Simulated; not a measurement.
**Two inputs for KBiF6**

Cell: a structure deposited in the COD, ions relaxed with PBE at fixed cell.

```cif
data_KBiF6
_symmetry_space_group_name_H-M 'Ia-3'
_symmetry_Int_Tables_number 206
_cell_length_a 10.3400
_cell_length_b 10.3400
_cell_length_c 10.3400
_cell_angle_alpha 90.000
_cell_angle_beta 90.000
_cell_angle_gamma 90.000
loop_
_atom_site_label
_atom_site_type_symbol
_atom_site_symmetry_multiplicity
_atom_site_Wyckoff_symbol
_atom_site_fract_x
_atom_site_fract_y
_atom_site_fract_z
K K 8 b 0.2500 0.2500 0.2500
Bi Bi 8 a 0.0000 0.0000 0.0000
F F 48 e 0.1113 0.1502 0.9409
```

One atom of each set is listed; the run and its k-mesh use a cell of 32 atoms with edges of 8.95, 8.95, 8.95 Å.

Reference run. Method: Kohn–Sham DFT, PBE, plane waves and PAW, scalar-relativistic, 420 eV cutoff, Γ-centred 4×4×4 k-points, Fermi–Dirac smearing 0.02 eV.

Problem. The input is changed as follows: `scf.mixing.preconditioner`: not typed → none; `basis.ecutwfc`: not typed → 600 eV; `basis.xc_grid`: not typed → 3. What happens to V_zz (10²¹ V/m²) and η?

Solution. 

```tsv
site	V_zz reference	η reference	V_zz changed	η changed
K	2.30	0.00	2.30	0.00
Bi	-4.20	0.00	-4.20	0.00
F	18.35	0.04	18.41	0.04
```

The largest change of V_zz is on F, from 18.35 to 18.41.

On the reference run: Spin–orbit coupling is left out, which by the program's warning shifts gradients at and beside heavy atoms such as Bi by some per cent, and by up to a factor of two. The database positions were far from equilibrium, so the relaxed structure may not be the compound's real one.

Of two timed runs behind this (inputs of 32 atoms), the shorter needed 2 min of wall time and the longer 5.3 min, on one thread of Arm Neoverse V2. Launch command: `dft run input.yaml --threads 1 --pin off --max-ram 3072MiB --backend cpu --events-out ev --progress --plain --runs-dir out`. The hosts were shared, and the program was a development build.
